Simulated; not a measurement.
# GeS, space group Cmcm: a Berry-phase polarisation

Run with the Python package of the program (0.2.0).

`berry_ges.py`:
```python
"""Change of polarisation in GeS when one atom moves."""

from dataclasses import dataclass

import dft as az
import numpy as np


@dataclass(frozen=True)
class Settings:
    ecut: int = 630
    smearing: str = "fixed"


settings = Settings()

vectors = np.array([
    [1.93411895, -5.52899782, 0.0],
    [1.93411895, 5.52899782, 0.0],
    [0.0, 0.0, 3.86175071],
])
crystal = (
    az.Lattice.of(vectors)
    .atom("Ge", (0.86169985, 0.13830015, 0.25))
    .atom("Ge", (0.13830015, 0.86169985, 0.75))
    .atom("S", (0.64909672, 0.35090328, 0.25))
    .atom("S", (0.35090328, 0.64909672, 0.75))
)

def berry(structure):
    return (
        structure.calculation()
        .functional(az.Functional.PBESOL)
        .basis(settings.ecut)  # a bare number is in eV
        .kpoints(6, center="gamma")  # sampling of the Brillouin zone
        .occupations(settings.smearing)
        .polarization()
        .run()
        .polarization()
    )


vectors = np.array(crystal.lattice.vectors)
shifted = crystal.move(1, to=np.array(crystal.sites[1].position) + 0.03 * np.linalg.inv(vectors)[0])
before, after = berry(crystal), berry(shifted)
for label, p in (("as typed", before), ("shifted", after)):
    print(label, "reduced polarisation:", [round(axis.reduced, 4) for axis in p.axes], "modulo", p.modulus)
# take the change on the nearest branch, then turn it into a dipole per cell
change = np.array([b.reduced - a.reduced for a, b in zip(before.axes, after.axes)])
change -= before.modulus * np.round(change / before.modulus)
dipole = change @ vectors
print("dipole change (e A):", np.round(dipole, 4) + 0.0)
print("column of the Born charge of", crystal.sites[1].symbol, "for a shift along x:", np.round(dipole / 0.03, 2) + 0.0)
```

```console
$ python berry_ges.py
as typed reduced polarisation: [20.0, 20.0, 20.0] modulo 2
shifted reduced polarisation: [20.0428, 20.0428, 20.0] modulo 2
dipole change (e A): [ 1.656e-01 -1.000e-04  0.000e+00]
column of the Born charge of Ge for a shift along x: [5.52 0.   0.  ]
```

Reading the output:
- The settings weren't tested for convergence.
- The structure comes from a database of computed cells and needn't be a stable or known phase.
- Polarisation is defined up to a quantum, so only the change along a continuous path has meaning.
- Hardware and time: 87 s on 1 thread of Arm Neoverse V2, on a shared host, peak memory 0.68 GiB.

(Lines on the test bed's own set-up are left out of the output.)
